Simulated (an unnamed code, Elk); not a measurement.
**How settings move the results for LiHg**

```
CELL_PARAMETERS angstrom
3.28700 0.00000 0.00000
0.00000 3.28700 0.00000
0.00000 0.00000 3.28700
ATOMIC_POSITIONS crystal
Li 0.00000 0.00000 0.00000
Hg 0.50000 0.50000 0.50000
```

Atoms are numbered in the order listed.

The cell is COD entry 9008816, as deposited and not checked against the literature; nothing was relaxed.

No spin–orbit coupling, which matters for the heavy atoms here.

Sphere radii of the base run: Li 1.80, Hg 2.80 bohr.

Theory: Elk 11.2.3 with local patches, DFT, PBE, all-electron APW+lo, Dirac cores, scalar-relativistic bands.

Settings: a Γ-centred 10×10×10 k mesh, Fermi–Dirac smearing of 0.0816 eV, R·Kmax = 8 on the mean sphere radius, lmax = 10, no spin polarisation; the unnamed code's LAPW agrees with Elk's plain run of this crystal in finding no gap (where the two part, Elk's levels and gaps are left out). One setting is then changed at a time.

| k mesh | free energy less the base's (meV/atom) | charge in the sphere of Li1 (e) | loops | basis size at Γ |
| --- | --- | --- | --- | --- |
| 10×10×10 (base) | 0.0 | 2.148 | 19 | 197 |
| 2×2×2 | 464 | 2.142 | 20 | 197 |
| 5×5×5 | 27.7 | 2.150 | 19 | 197 |
| 8×8×8 | 12.5 | 2.148 | 19 | 197 |
| 14×14×14 | 9.6 | 2.148 | 19 | 197 |

Wall times with 2 atoms in the input: unnamed code, 14 s, on one thread of various AMD EPYC and Arm Neoverse processors (where recorded). The times give a sense of scale. Some hosts were shared, and the unnamed code was a development build.
